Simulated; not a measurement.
Runs of the program on PtSe2 (Sudovikovite). The structure is trigonal, space group P-3m1 (No. 164). The conventional cell has a = 3.724 Å, b = 3.724 Å, c = 5.062 Å, α = 90.00°, β = 90.00°, γ = 120.00°. Pt (site symmetry -3m) is surrounded by 6 Se at 2.49 Å. Se (site symmetry 3m) is surrounded by 3 Pt at 2.49 Å.

```tsv
task	level	spin	cell	k mesh	smearing	points for each segment of the path	gap on the mesh (eV)	pressure (GPa)	relaxed volume (Å³/atom)	largest force (eV/Å)
single point	PBE	off	as given	8 × 8 × 5	gaussian 0.011 eV	-	none	7.3	-	0.57
band structure	PBE	off	as given	8 × 8 × 5	fermi-dirac 0.05 eV	14	none	7.3	-	0.59
band structure	PBE	SOC, no magnetisation	as given	6 × 6 × 4	fermi-dirac 0.05 eV	14	none	7.4	-	0.59
relaxation of cell and atoms	LDA	off	relaxed	8 × 8 × 5	fermi-dirac 0.05 eV	-	-	0.0	19.22	0.01
relaxation of cell and atoms	PBE	off	relaxed	8 × 8 × 5	fermi-dirac 0.05 eV	-	(a)	0.0	(b)	-
```

Alike in all rows: potentials or basis built-in PAW; cutoff (eV) 420.

Problem. Estimate the missing entries.

Solution. (a) 0.90; (b) 26.62.

Caveats: spin-orbit coupling is left out, which moves the levels of the heavy elements (some runs); the plane-wave basis is chosen anew once the cell has moved, so the energies of steps on either side of that aren't comparable (some runs); the PAW data sets come from PBE, with cores solved anew for the run's functional, which leaves a small shift of forces and pressure (some runs); the volume moved by over 15 % (some runs); odd divisions of the mesh miss points on the zone boundary, where band edges often lie, so the gap on the mesh can be too wide (some runs); this functional lacks dispersion, which binds the layers, so the pressure and a relaxed spacing across them are unreliable, and here the layers came unbound (some runs); the volume moved by +31 % from the deposited cell, more than functionals usually miss (some runs).

A k mesh can miss the band edges, and rows without SOC leave out spin-orbit coupling on Pt, Se.

A gap of «none» marks a metal or a gap under the smearing width.

Wall times with 3 atoms in the input: PBE single point, 2.7 s; PBE band structure, 4.7 s; LDA cell relaxation, 12 s; PBE band structure with spin-orbit coupling, 45 s; PBE cell relaxation, 50 s. They ran on 2 threads of Intel Xeon Platinum 8259CL (Skylake/Cascade Lake). Launch command: `dft run input.yaml --threads 2 --pin off --max-ram 5632MiB --backend cpu --events-out ev --progress --plain --runs-dir out`. This isn't a like-for-like benchmark. The hosts were shared with other jobs. The program was a development build.
